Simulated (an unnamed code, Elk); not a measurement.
## InSb: computed DOS

Space group Pmm2 (No. 25). a = 2.919 Å, b = 5.618 Å, c = 3.066 Å, α = 90.00°, β = 90.00°, γ = 90.00°
| atom | site | symmetry | x | y | z |
| --- | --- | --- | --- | --- | --- |
| In | 1a | mm2 | 0.0000 | 0.0000 | 0.0000 |
| Sb | 1b | mm2 | 0.0000 | 0.5000 | 0.7500 |

The runs use the primitive cell with vectors (2.919, 0.000, 0.000), (0.000, 5.618, 0.000), (0.000, 0.000, 3.066) Å, to which the k mesh refers.

The geometry is COD entry 1540804, unchecked; take it as a test cell. Its inner coordinates are ideal values, not refined ones.

No spin–orbit coupling, which matters for the heavy atoms here.

These are results of Elk 11.2.3 with local patches, DFT, PBE, all-electron APW+lo, Dirac cores, scalar-relativistic bands, not measurements.

Settings: a Γ-centred 10×5×9 k mesh, Fermi–Dirac smearing of 0.0272 eV, R·Kmax = 8 on the mean sphere radius, lmax = 10, no spin polarisation; the unnamed code's LAPW agrees with Elk's plain run of this crystal in finding no gap (where the two part, Elk's levels and gaps are left out).

States per eV and cell, averaged over 0.6 eV, from -5.5 to 3.5 eV, with energies (bin centres) from the Fermi level; empty bins are left out. The partial columns, the largest 4 alone, are parts inside the muffin-tin spheres by angular momentum, or the part between the spheres (interstitial), summed over atoms of an element.

```
E (eV)  total  interstitial  Sb p  In p  In s
  -5.3   0.69          0.32  0.13  0.04  0.16
  -4.8   0.66          0.31  0.15  0.04  0.12
  -4.2   0.81          0.38  0.22  0.05  0.11
  -3.6   1.00          0.48  0.31  0.07  0.10
  -3.0   0.91          0.43  0.28  0.07  0.08
  -2.4   0.96          0.45  0.27  0.09  0.07
  -1.9   0.98          0.47  0.25  0.13  0.06
  -1.3   1.11          0.53  0.28  0.16  0.06
  -0.7   0.86          0.40  0.23  0.12  0.05
  -0.1   1.00          0.46  0.25  0.16  0.05
   0.5   0.74          0.33  0.19  0.10  0.05
   1.0   0.88          0.40  0.20  0.15  0.06
   1.6   1.01          0.45  0.22  0.17  0.07
   2.2   0.97          0.45  0.21  0.15  0.05
   2.8   0.87          0.42  0.20  0.11  0.04
   3.3   0.99          0.51  0.21  0.12  0.04
```

Problem. Which of the resolved shells contributes most within 0.3 eV of the Fermi level?

Solution. Sb p, with 25 % of all states there; In p follows with 16 %.

Wall times with 2 atoms in the input: unnamed code, 2.2 min, on one thread (processor not recorded). Time covers all that its run computed. The unnamed code was a development build.
